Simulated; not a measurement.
## ZnO: stationary points along a deformation path

Level of theory: DFT PBEsol, scalar-relativistic, plane waves, PAW. Cutoff 420 eV, Γ-centred 14×14×14 k-points, Gaussian smearing of 0.05 eV. No spin polarisation. Energies are free energies at this smearing, counted from the undisturbed cell; pressure is positive in compression.

Reference structure (as given, not relaxed at this level; it stands at -6.8 GPa; this zinc-blende form isn't the usual structure):

```
CELL_PARAMETERS angstrom
0.00000 2.31450 2.31450
2.31450 0.00000 2.31450
2.31450 2.31450 0.00000
ATOMIC_POSITIONS crystal
Zn 0.00000 0.00000 0.00000
O 0.75000 0.75000 0.75000
```

At fixed volume and fractional coordinates, lengths along (0.000, 0.000, 1.000) are scaled against those across it; ρ is that ratio over its starting value. V = 12.399 Å³/atom. Δσ is the stress along the axis less the mean stress across it (compression positive).

```
    ρ  ΔE (meV/atom)  Δσ (GPa) space group
0.707          108.0     11.81        I-4m2
0.780           57.5      8.31        I-4m2
0.850           26.3      5.79        I-4m2
0.920            7.5      3.33        I-4m2
1.000            0.0      0.00        F-43m
1.100           12.7     -5.57        I-4m2
1.200           53.6    -13.08        I-4m2
1.300          126.2    -22.54        I-4m2
1.414          250.4    -35.16        I-4m2
```

**Question.** How does the stress give the slope of the energy, and where is the energy stationary?

**Answer.** Along the path d ln(length) is 2/3 d ln ρ on the axis and −1/3 d ln ρ across it, so dE/d ln ρ = −(2/3) V Δσ: the energy falls with ρ where Δσ is positive. Δσ vanishes or changes sign at ρ = 1.000 (F-43m), a minimum at 0.0 meV/atom. Pairs of stationary points between two samples would go unseen, and could change a minimum read from distant neighbours into a maximum. At ρ = 1.000 the cell is cubic, where symmetry alone makes the stress isotropic and the slope zero.

**Question.** Which shear constant sets the curvature at ρ = 1?

**Answer.** For a cubic crystal E/V = (2/3) C (ln ρ)² with C = C′ = (C11 − C12)/2, so Δσ = −2C ln ρ. The parabola of Δσ against ln ρ through ρ = 0.920, 1 and 1.100 gives C ≈ 24 GPa with the ions clamped, rough because the steps are large. It is the stress–strain coefficient at this cell's pressure of -6.8 GPa, not the zero-pressure constant.

**Question.** Integrate that slope from ρ = 1 to 0.780 by the trapezoid rule.

**Answer.** With V/N in Å³ and 1 eV/Å³ = 160.2 GPa the slopes at ρ = 1.000, 0.920, 0.850, 0.780 are 0, -172, -299, -429 meV/atom per unit of ln ρ. The steps add 7.2 + 18.6 + 31.3 = 57.0 meV/atom, against 57.5 from the energies; the trapezoid rule misses the curvature of the slope within each step.

The gap closes along the scan, which can put kinks into the curve.

Cost: 9 runs of about 2.1 core-minutes in all, on Arm Neoverse N1 (shared hosts).